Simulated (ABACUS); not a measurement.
Crystal: NbW.

```
W Nb
1.0
     1.61743   -2.27363    0.00000
     1.61743    2.27363    0.00000
     0.00000    0.00000    4.59849
W Nb
1 1
Cartesian
  1.6174 0.0000 2.2992
  0.0000 0.0000 0.0000
```

The cell comes from a database or a generator and needn't be the stable form of this composition.

```yaml
Program: ABACUS 3.10.1
Task: single point
Functional: PBE
Potentials_or_basis: PseudoDojo NC SR 0.4.1 PBE standard
Cutoff: 1116 eV
Density_cutoff: 4463 eV
Basis: plane waves
k_mesh: 10 × 10 × 6
Occupations: fermi-dirac, width 0.05 eV
Spin: no spin polarisation
```

On this cell: pressure 0.6 GPa; largest force under 0.003 eV/Å; band gap on the k mesh none (metal or under the smearing width).

The same run follows on a disturbed copy (atoms moved at random, drawn with an rms of 0.05 Å):

```xyz
2
Lattice="1.6174 -2.2736 0.0000 1.6174 2.2736 0.0000 0.0000 0.0000 4.5985" Properties=species:S:1:pos:R:3 pbc="T T T"
W     1.6121    0.0307    2.3159
Nb    0.0194    0.0388    0.0143
```

Task: What changes?

Result: The energy (extrapolated to zero smearing) moves by -0.2 meV/atom; pressure 0.6 GPa; largest force 0.192 eV/Å; band gap on the k mesh none (metal or under the smearing width).

Forces on the atoms (eV/Å):
```
W    0.184  0.050 -0.025
Nb  -0.184 -0.050  0.025
```

Stress tensor (GPa, compression positive):
```
 0.31 -0.01  0.00
-0.01  0.80  0.00
 0.00  0.00  0.72
```

Run times: of two timed runs behind this (PBE single point; inputs of 2 atoms), the shorter took 29 s of wall time and the longer 64 s, on 4 MPI ranks of AMD EPYC 7R43 (Zen 3). Launch command: `OMP_NUM_THREADS=1 mpirun -np 4 abacus > log`. The hosts were shared with other jobs, which can slow a run.
